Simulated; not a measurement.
# Tl (P6_3/mmc): notebook

Runs on Tl. Level: PBE. Tasks: single point, equation of state.

Everything below comes from runs of the program. Logs are shortened: lines on timing, memory, paths and dates and some standing lists are left out, and cuts for length are marked.

### 1 The structure

The structure is hexagonal, space group P6_3/mmc (No. 194). The conventional cell has a = 3.456 Å, b = 3.456 Å, c = 5.525 Å, α = 90.00°, β = 90.00°, γ = 120.00°. Tl (site symmetry -6m2) is surrounded by 12 Tl at 3.41 to 3.46 Å.

### 2 Single point, PBE, 26.86 Å³/atom (volume scaled by 0.94)

Contents of input.yaml:

```yaml
crystal:
  lattice:
    - [3.3854495917, 0.0, 0.0]
    - [-1.6927247959, 2.9318853497, 0.0]
    - [0.0, 0.0, 5.4122132507]
  atoms:
    - { symbol: Tl, position: [0.6666666667, 0.3333333333, 0.75] }
    - { symbol: Tl, position: [0.3333333333, 0.6666666667, 0.25] }
hamiltonian:
  xc: pbe
  pseudopotentials: { kind: paw }
kpoints:
  mp_grid: { grid: [9, 9, 5] }
scf:
  occupations: { method: fermi_dirac, width: 0.05 }
output:
  forces: true
  stress: true
  eigenvalues: true
  write_density: true
  write_potential: true
  elf: true
  volumetric_format: npy
```

Potentials or basis: built-in PAW.

On the command line:

```bash
> dft run input.yaml --threads 2 --pin off --max-ram 5632MiB --backend cpu --events-out ev --progress --plain --runs-dir out
```

The program printed:

```text
Warning: RAYON_NUM_THREADS=2 ignored (pool sized by the plan → 2); use --threads N
Engine: dft, x86_64-unknown-linux-gnu
Pseudopotentials: kind: paw
Pseudopotential: Tl, paw, valence charge 13, recommended cutoff 420 eV (normal), Tl.paw
Functional definition: PBE
  parameter kappa = 0.804
  parameter beta = 0.06672455060314922
  exchange = pbe_x(kappa = kappa, mu = beta*pi^2/3)
  correlation = pbe_c(beta = beta)
Crystal: 2 atoms, lattice volume = 53.720 Å³
Basis set: ecut = 420 eV, 1087 PW (Γ), exchange–correlation on 48×48×80 points (8 copies of the dense FFT grid, shifted against one another)
Bands: 17, of which v1, the nominal top of the filled ones, is band 13 counted from 1 (12 counted from 0)
Symmetry: 24 space group operations
Space group: P63/mmc (ITA 194), of the structure as read, at distance tolerance 3.8e-5 Å
k-points: 36 of 405
Non-local potential: Tl, projectors of the file, l = 0: 2, l = 1: 2, l = 2: 2, l = 3: 1
PAW form: soft (Blöchl's): semilocal exchange-correlation on the pseudo side does not see the compensation charge
PAW one-centre angular grid: Tl, 590 points (default); XC on 64 Gauss nodes
Initial density: superposition of atomic densities (neutral atoms: chi_scale 0, normalization atom), corrected by the library's trained network
Initial wavefunctions: pseudopotential atomic-orbital guess
Functional: x = pbe(κ = 0.804, μ = 0.2195149727645171), c = pbe(β = 0.06672455060314922)
SCF iter   1: F=—  HF=-22888.131139 eV  |F-HF|=—  |Δ(HF+E_count)|=         —  Δρ=5.57e-4  dr2=1.33e-4  ethr=1.77e-3  ⟨swp⟩=6.2  Hψ=3082  notcnv=0
preconditioner: auto → Kerker (q_TF=auto, 2.417 Å⁻¹)  [metal: Δε(μ)=0.007 eV  Ē_g=14.035 eV  σ=0.050 eV  W_gap=0.04  n_scr=10 (ndim 8)  ℏωp=25.8 eV  f_vac=0.000  D(μ)=2.02/eV (n_scr^D=22)]
SCF iter   2: F=—  HF=-22888.129354 eV  |F-HF|=—  |Δ(HF+E_count)|=   1.78e-3  Δρ=3.49e-4  dr2=6.13e-5  ethr=5.10e-7  ⟨swp⟩=2.2  Hψ=1365  notcnv=0
SCF iter   3: F=—  HF=-22888.129402 eV  |F-HF|=—  |Δ(HF+E_count)|=   4.79e-5  Δρ=8.61e-5  dr2=4.00e-6  ethr=2.36e-7  ⟨swp⟩=2.7  Hψ=938  notcnv=0
SCF iter   4: F=—  HF=-22888.129401 eV  |F-HF|=—  |Δ(HF+E_count)|=   1.07e-6  Δρ=3.38e-5  dr2=4.09e-7  ethr=1.54e-8  ⟨swp⟩=2.5  Hψ=1082  notcnv=0
iter 5 did not close the SCF: its close was put off for the readings that it lacked (scf_convergence_deferred on its scf_iter line)
SCF iter   5: F=-22888.129401 eV  HF=-22888.129401 eV  |F-HF|=1.02e-8  |Δ(HF+E_count)|=   3.89e-7  Δρ=1.00e-5  dr2=5.33e-8  ethr=1.57e-9  ⟨swp⟩=2.0  Hψ=1078  notcnv=0
SCF iter   6: F=-22888.129401 eV  HF=-22888.129401 eV  |F-HF|=1.52e-9  |Δ(HF+E_count)|=   4.37e-9  Δρ=1.75e-6  dr2=1.45e-9  ethr=2.05e-10  ⟨swp⟩=5.2  Hψ=3460  notcnv=0
SCF 1 converged in 6 iterations: F = -22888.129401 eV  dr2 = 1.45e-9
SCF converged after 6 iterations
Free energy (F): -22888.129401 eV
Harris-Foulkes:  -22888.129401 eV  (|F-HF|=1.52e-9)
Internal energy: -22888.114246 eV  (E = F + TS)
E sigma→0 (E₀):  -22888.121823 eV
Entropy (-TS):   -0.015155 eV (-7.578 meV/atom)
Fermi energy:    11.353387 eV
--- Per-component energies (eV) ---
  E_band       = 38.328069
  E_kinetic    = 669.322737
  E_local      = -1674.257956  (includes V_loc(G=0)·N_el)
  E_nonlocal   = 634.319275
  E_hartree    = 620.095128
  E_xc         = -462.726499
  E_vxc        = -286.022332  (∫ρ·V_xc dr)
  E_paw        = -20328.151235  (= ΣΔE_a)
  E_vpaw       = -545.223319  (= ΣTr[D̂ρ^β])
  E_aug_tail   = 0.000068  (compensation charges beyond the density's cutoff)
  E_ewald      = -2346.715765
  E_smearing   = -0.015155  (= −TS)
  E_closure    = 0.000000  (closes the sum)
  Σ components = -22888.129401   (vs F -22888.129401, Δ=0.00e0)
--- Forces (eV/Å), atoms counted from 1 ---
  atom   1  Tl     0.00000000    -0.00000000     0.00000000
  atom   2  Tl     0.00000000     0.00000000     0.00000000
  max |Σ_I F_I| component: 4.63e-18 eV/Å
--- Stress (GPa, compression-positive) ---
        5.923410       0.000000       0.000000
        0.000000       5.923410       0.000000
        0.000000       0.000000       7.838043
  P = ⅓ Tr σ = 6.5616 GPa (65.616 kbar)
--- Band table (eV; the first three rows and the last of 36) ---
  k-point 0: bands = ["-0.6243", "-0.3315", "-0.3095", "-0.3095", "-0.2455", "-0.2455", "-0.1717", "-0.1717", "0.2205", "0.2205", "0.8618", "6.2808", "8.2414", "19.7525", "19.7525", "21.7589", "21.9639"]
  k-point 1: bands = ["-0.5902", "-0.3444", "-0.3444", "-0.3432", "-0.2716", "-0.2716", "-0.0928", "-0.0928", "0.2035", "0.2035", "1.0962", "4.7964", "10.1783", "19.9339", "19.9339", "20.3449", "21.7374"]
  k-point 2: bands = ["-0.5029", "-0.4037", "-0.3586", "-0.3586", "-0.3248", "-0.3248", "0.0360", "0.0360", "0.1432", "0.1432", "1.8351", "3.0894", "13.2343", "16.6985", "20.4418", "20.4418", "21.1372"]
  k-point 35: bands = ["-0.5111", "-0.5111", "-0.3741", "-0.1762", "-0.1233", "-0.1233", "-0.0547", "-0.0436", "0.2280", "0.2280", "7.3086", "7.3086", "10.5227", "10.5227", "10.9592", "12.1265", "18.8492"]
```

Run time: 0.97 s. Hardware: 2 threads of AMD EPYC 7R43 (Zen 3), shared host; peak memory 0.38 GiB.

Results:

- Free energy: -22888.1294 eV
- Pressure: 6.6 GPa
- Band gap on the k mesh: none (metal or under the smearing width)

### 3 Single point, PBE, 27.43 Å³/atom (volume scaled by 0.96)

Changes to input.yaml since step 2:

```diff
@@ -2,5 +2,5 @@
   lattice:
-    - [3.3854495917, 0.0, 0.0]
-    - [-1.6927247959, 2.9318853497, 0.0]
-    - [0.0, 0.0, 5.4122132507]
+    - [3.4092915716, 0.0, 0.0]
+    - [-1.7046457858, 2.9525331099, 0.0]
+    - [0.0, 0.0, 5.4503286843]
   atoms:
```

Potentials or basis: built-in PAW.

On the command line:

```bash
> dft run input.yaml --threads 2 --pin off --max-ram 5632MiB --backend cpu --events-out ev --progress --plain --runs-dir out
```

Run time: 1 s. Hardware: 2 threads of AMD EPYC 7R43 (Zen 3), shared host; peak memory 0.38 GiB.

Results (log left out):

```yaml
Free_energy: -22888.1720 eV
Pressure: 5.4 GPa
Band_gap_on_the_k_mesh: none (metal or under the smearing width)
```

### 4 Single point, PBE, 28.00 Å³/atom (volume scaled by 0.98)

Changes to input.yaml since step 3:

```diff
@@ -2,5 +2,5 @@
   lattice:
-    - [3.4092915716, 0.0, 0.0]
-    - [-1.7046457858, 2.9525331099, 0.0]
-    - [0.0, 0.0, 5.4503286843]
+    - [3.4328046702, 0.0, 0.0]
+    - [-1.7164023351, 2.9728960507, 0.0]
+    - [0.0, 0.0, 5.4879183458]
   atoms:
@@ -19,5 +19 @@
   eigenvalues: true
-  write_density: true
-  write_potential: true
-  elf: true
-  volumetric_format: npy
```

On the command line:

```bash
> dft run input.yaml --threads 2 --pin off --max-ram 5632MiB --backend cpu --events-out ev --progress --plain --runs-dir out
```

Wall time 0.79 s (2 threads of AMD EPYC 7R43 (Zen 3), shared host); peak memory 0.37 GiB.

It converged, with:

- Free energy: -22888.2066 eV
- Pressure: 4.4 GPa
- Band gap on the k mesh: none (metal or under the smearing width)

### 5 Single point, PBE, 28.57 Å³/atom

Changes to input.yaml since step 4:

```diff
@@ -2,5 +2,5 @@
   lattice:
-    - [3.4328046702, 0.0, 0.0]
-    - [-1.7164023351, 2.9728960507, 0.0]
-    - [0.0, 0.0, 5.4879183458]
+    - [3.456, 0.0, 0.0]
+    - [-1.728, 2.9929837955, 0.0]
+    - [0.0, 0.0, 5.525]
   atoms:
@@ -19 +19,5 @@
   eigenvalues: true
+  write_density: true
+  write_potential: true
+  elf: true
+  volumetric_format: npy
```

On the command line:

```bash
> dft run input.yaml --threads 2 --pin off --max-ram 5632MiB --backend cpu --events-out ev --progress --plain --runs-dir out
```

It took 1.1 s on 2 threads of AMD EPYC 7R43 (Zen 3), shared host; peak memory 0.37 GiB.

It converged, with:

- Free energy: -22888.2343 eV
- Pressure: 3.4 GPa
- Band gap on the k mesh: none (metal or under the smearing width)

### 6 Single point, PBE, 29.15 Å³/atom (volume scaled by 1.02)

Changes to input.yaml since step 5:

```diff
@@ -2,5 +2,5 @@
   lattice:
-    - [3.456, 0.0, 0.0]
-    - [-1.728, 2.9929837955, 0.0]
-    - [0.0, 0.0, 5.525]
+    - [3.4788880842, 0.0, 0.0]
+    - [-1.7394440421, 3.0128054579, 0.0]
+    - [0.0, 0.0, 5.5615904703]
   atoms:
```

Potentials or basis: built-in PAW.

On the command line:

```bash
> dft run input.yaml --threads 2 --pin off --max-ram 5632MiB --backend cpu --events-out ev --progress --plain --runs-dir out
```

Run time: 1.1 s. Hardware: 2 threads of AMD EPYC 7R43 (Zen 3), shared host; peak memory 0.35 GiB.

It converged, with:

```yaml
Free_energy: -22888.2558 eV
Pressure: 2.6 GPa
Band_gap_on_the_k_mesh: none (metal or under the smearing width)
```

### 7 Single point, PBE, 29.72 Å³/atom (volume scaled by 1.04)

Changes to input.yaml since step 6:

```diff
@@ -2,5 +2,5 @@
   lattice:
-    - [3.4788880842, 0.0, 0.0]
-    - [-1.7394440421, 3.0128054579, 0.0]
-    - [0.0, 0.0, 5.5615904703]
+    - [3.5014788996, 0.0, 0.0]
+    - [-1.7507394498, 3.0323696779, 0.0]
+    - [0.0, 0.0, 5.5977057061]
   atoms:
```

On the command line:

```bash
> dft run input.yaml --threads 2 --pin off --max-ram 5632MiB --backend cpu --events-out ev --progress --plain --runs-dir out
```

Wall time 1.1 s (2 threads of AMD EPYC 7R43 (Zen 3), shared host); peak memory 0.35 GiB.

Results (log left out):

```
Free energy            : -22888.2717 eV
Pressure               : 1.9 GPa
Band gap on the k mesh : none (metal or under the smearing width)
```

### 8 Single point, PBE, 30.29 Å³/atom (volume scaled by 1.06)

Changes to input.yaml since step 7:

```diff
@@ -2,5 +2,5 @@
   lattice:
-    - [3.5014788996, 0.0, 0.0]
-    - [-1.7507394498, 3.0323696779, 0.0]
-    - [0.0, 0.0, 5.5977057061]
+    - [3.5237819143, 0.0, 0.0]
+    - [-1.7618909571, 3.0516846552, 0.0]
+    - [0.0, 0.0, 5.6333608439]
   atoms:
@@ -19,5 +19 @@
   eigenvalues: true
-  write_density: true
-  write_potential: true
-  elf: true
-  volumetric_format: npy
```

On the command line:

```bash
> dft run input.yaml --threads 2 --pin off --max-ram 5632MiB --backend cpu --events-out ev --progress --plain --runs-dir out
```

It took 0.86 s on 2 threads of AMD EPYC 7R43 (Zen 3), shared host; peak memory 0.38 GiB.

Results (log left out):

```yaml
Free_energy: -22888.2827 eV
Pressure: 1.2 GPa
Band_gap_on_the_k_mesh: none (metal or under the smearing width)
```

### 9 Equation of state, PBE

Potentials or basis: built-in PAW.

This step only gathers the single runs of the series.

Results:

```yaml
Equilibrium_volume: "31.57 Å³/atom (rough: see the caveat)"
Bulk_modulus_at_fixed_shape_and_positions: 26 GPa (rough)
```

Energy against volume, from the lowest point:
```tsv
volume (Å³/atom)	energy (meV/atom)
26.860	76.65
27.432	55.37
28.003	38.02
28.575	24.18
29.146	13.44
29.718	5.48
30.289	0.00
```

Caveat: the minimum lies near or beyond the end of the volumes run; the cell was scaled at fixed shape and fractional positions, which overstates the stiffness of a crystal with free parameters, most of all of layers and chains.
